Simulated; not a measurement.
## RbCl, one cell by several methods

```yaml
crystal:
  lattice:
    - [3.93597, 0.00000, 0.00000]
    - [0.00000, 3.93597, 0.00000]
    - [0.00000, 0.00000, 3.93597]
  atoms:
    - { symbol: Rb, position: [0.00000, 0.00000, 0.00000] }
    - { symbol: Cl, position: [0.50000, 0.50000, 0.50000] }
```

Atom numbers follow the list: Rb1, Cl2.

Conventional cell: a = 3.936 Å, b = 3.936 Å, c = 3.936 Å, α = 90.00°, β = 90.00°, γ = 90.00°. Rb (atom 1) is surrounded by 8 Cl at 3.41 Å. Around Cl (atom 2) lie 8 Rb at 3.41 Å.

The cell is the one relaxed in the Materials Project (mp-23299), not relaxed further here; entries there can be hypothetical.

Methods: DFT, LDA, PAW with the program's default frozen-core files, scalar-relativistic; DFT, LDA, all-electron LAPW, scalar-relativistic.

For PAW: a Γ-centred 6×6×6 k mesh, Fermi–Dirac smearing of 0.03 eV, cutoff 420 eV, no spin polarisation; the PAW files were made with PBE, and the program remakes their frozen cores for this functional. LAPW targets a basis error of 1 meV/atom. The runs share mesh, smearing and spin set-up. Plane-wave (PAW) pressures include the program's estimate of the Pulay term.

Stress and pressure are positive in compression.

Levels count from the top of the valence band.

| quantity | PAW | LAPW |
| --- | --- | --- |
| pressure (GPa) | -2.34 | -2.34 |
| band gap (eV) | 4.525 | 4.526 |
| highest filled level at Γ (eV) | -0.096 | -0.096 |
| lowest empty level at Γ (eV) | 4.525 | 4.526 |
| highest filled level at X (eV) | -0.213 | -0.213 |
| lowest empty level at X (eV) | 7.289 | 7.289 |

PAW's pressure differs from the LAPW value by about 0.01 GPa or less.

Cost: of two timed runs behind this (inputs of 2 atoms), the shorter took 3 s of wall time and the longer 5.1 s, on one thread (processor not recorded). Launch command: `dft run input.yaml --threads 1 --pin off --max-ram 2048MiB --backend cpu --events-out ev --progress --plain --runs-dir out`. The program was a development build.
